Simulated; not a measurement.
Space group C2/m (No. 12). a = 4.960 Å, b = 3.049 Å, c = 4.649 Å, α = 90.00°, β = 107.26°, γ = 90.00°
```csv
atom,site,symmetry,x,y,z
V,2a,2/m,0.0000,0.0000,0.0000
O,4i,m,0.7348,0.0000,0.2138
```

Equation of state of this VO₂ structure (not necessarily the ground state), with shape and atoms relaxed at each volume where symmetry leaves them free. The calculation used an electronic-structure code, DFT PBE+U+D3(BJ), scalar-relativistic, plane waves, PAW.

Settings: cutoff 420 eV, Γ-centred mesh 10×10×6 on the computed 3-atom cell, Gaussian smearing of 0.02 eV; U_eff V 3.25 eV on the d shells (Löwdin-orthogonalised atomic orbitals); collinear spin.

| V (Å³/atom) | E − E(largest V) (meV/atom) | P (GPa) | gap on mesh (eV) |
| --- | --- | --- | --- |
| 10.182 | 7.92 | 6.56 | 0.96 |
| 10.517 | -2.57 | 3.61 | 1.00 |
| 10.853 | -7.76 | 1.47 | 1.03 |
| 11.189 | -9.14 | -0.01 | 1.05 |
| 11.524 | -7.99 | -1.02 | 1.07 |
| 11.860 | -5.16 | -1.64 | 1.09 |
| 12.308 | 0.00 | -2.06 | 1.11 |

Fit a third-order Birch–Murnaghan equation to E(V).

V0 = 11.18 Å³/atom, B0 = 41 GPa, B0' = 12.5. B0' is unusual or poorly fixed by this range.

The state reached may not be the lowest one. The cell holds one magnetic atom, so it can only be ferromagnetic; an antiferromagnetic order may lie lower.

This form isn't the usual stable structure of the compound.

Wall time of the runs with 3 atoms in the input, where recorded: PBE+U+D3(BJ) cell relaxation, 76 s; PBE+U+D3(BJ) fixed-volume relaxation (6 runs), 2.3 to 2.8 min each. They ran on one thread of Arm Neoverse V1. Each time covers all that its run computed. The hosts were shared, so the times are rough. The program was a development build.
